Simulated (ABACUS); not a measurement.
## Zr: relaxation of cell and atoms with PBE

Zr:

```xyz
1
Lattice="-1.8100 1.8100 1.8100 1.8100 -1.8100 1.8100 1.8100 1.8100 -1.8100" Properties=species:S:1:pos:R:3 pbc="T T T"
Zr    0.0000    0.0000    0.0000
```

This isn't the form of Zr at room conditions, which is hcp.

* Program: ABACUS 3.10.1
* Task: relaxation of cell and atoms
* Functional: PBE
* Potentials or basis: SG15 ONCV 1.2 PBE
* Cutoff: 898 eV
* Density cutoff: 3592 eV
* Basis: plane waves
* k mesh: 7 × 7 × 7
* Occupations: fermi-dirac, width 0.05 eV
* Spin: no spin polarisation
* Radial cutoff of the potentials (pseudo_rcut): 7 bohr
* Max steps of the relaxation: 60
* Force threshold: 0.01 eV/Å
* Optimiser: cg
* Stress threshold: 0.5 kbar
* SCF threshold on the density: 1e-08
* Max SCF steps: 100
* Eigensolver: dav
* Mixing: broyden
* Mixing share: 0.7
* Symmetry key: 1
* Bands: 10

| Item | Value |
| --- | --- |
| Relaxed volume | 23.06 Å³/atom |
| Relaxed cell | a = 3.106 Å, b = 3.106 Å, c = 3.106 Å, α = 109.47°, β = 109.47°, γ = 109.47° |
| Space group after relaxing (to 0.05 Å) | Im-3m (No. 229) |
| Energy gained by relaxing | 4.2 meV/atom |
| Ionic steps | 3 |
| Pressure after relaxing | 0.0 GPa |
| Band gap on the k mesh | none (metal or under the smearing width) |

Step by step:
```csv
step,energy change (eV),largest force (eV/Å),pressure (GPa),volume (Å³)
1,0.0000,0.0000,-1.98,23.72
2,-0.0028,0.0000,1.21,22.69
3,-0.0042,0.0000,-0.01,23.06
```

Final structure:
```cif
data_structure
_symmetry_space_group_name_H-M 'P 1'
_symmetry_Int_Tables_number 1
_cell_length_a 3.1056
_cell_length_b 3.1056
_cell_length_c 3.1056
_cell_angle_alpha 109.471
_cell_angle_beta 109.471
_cell_angle_gamma 109.471
_cell_volume 23.06
loop_
_atom_site_label
_atom_site_type_symbol
_atom_site_fract_x
_atom_site_fract_y
_atom_site_fract_z
_atom_site_occupancy
Zr1 Zr 0.00000 0.00000 0.00000 1
```

Levels at points of the mesh, in eV from the Fermi level:
```tsv
k point	band 2	band 3	band 4	band 5	band 6	band 7	band 8	band 9	band 10
(0.00, 0.00, 0.00)	-26.04	-26.04	-26.04	-5.43	1.08	1.08	1.08	3.57	3.57
```

Run time: 4.2 s on 4 MPI ranks on Intel(R) Xeon(R) Platinum 8375C CPU @ 2.90GHz (Ice Lake), with other jobs on the host, peak memory 0.36 GiB a rank.
